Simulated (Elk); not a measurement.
# TlI under changes of volume

One of the cells (37.731 Å³/atom); the others are scaled copies at fixed shape and fractional positions:

```
Tl I
1.0
     4.22580    0.00000    0.00000
     0.00000    4.22580    0.00000
     0.00000    0.00000    4.22580
Tl I
1 1
Direct
  0.00000 0.00000 0.00000
  0.50000 0.50000 0.50000
```

```yaml
Program: Elk 11.2.3 (patched build)
Functional: PBE
Potentials_or_basis: APW+lo
rgkmax: 8
k_mesh: 6 × 6 × 6
Occupations: fermi-dirac, width 0.05 eV
Spin: no spin polarisation
```

```tsv
volume (Å³/atom)	energy over the lowest point (meV/atom)	gap on the mesh (eV)
34.772	32.48	1.38
35.511	?	?
36.251	11.86	1.54
37.731	1.48	1.68
38.471	0.19	1.75
39.211	0.00	1.80
```

Q: What does the run at 35.511 Å³/atom give?

A: Energy over the lowest point 20.25 meV/atom; gap on the mesh 1.46 eV.

Worked out: A Birch-Murnaghan fit of order 3 (a polynomial in V^(-2/3)) to the other rows has its minimum at 38.78 Å³/atom with B0 = V·E''(V) = 20 GPa and B' = 4.9. It gives 20.67 meV/atom at 35.511 Å³/atom, against the run's 20.25. A parabola through the other rows of the gap, of slope 3.89 eV per unit of ln V there, gives 1.46 eV, against the run's 1.46.

Energies are extrapolated to zero smearing.

Caveats: spin-orbit coupling is left out, which as a rule narrows the gap of such compounds by several tenths of an eV; some core charge leaks from the spheres.

A mesh can miss the band edges.

Cost: 6 timed runs behind this (PBE equation of state; inputs of 2 atoms) needed 23 to 24 s of wall time each (median 23 s), on 2 threads of Arm Neoverse N1. Launch command: `OMP_NUM_THREADS=2 elk`. The hosts were shared with other jobs.
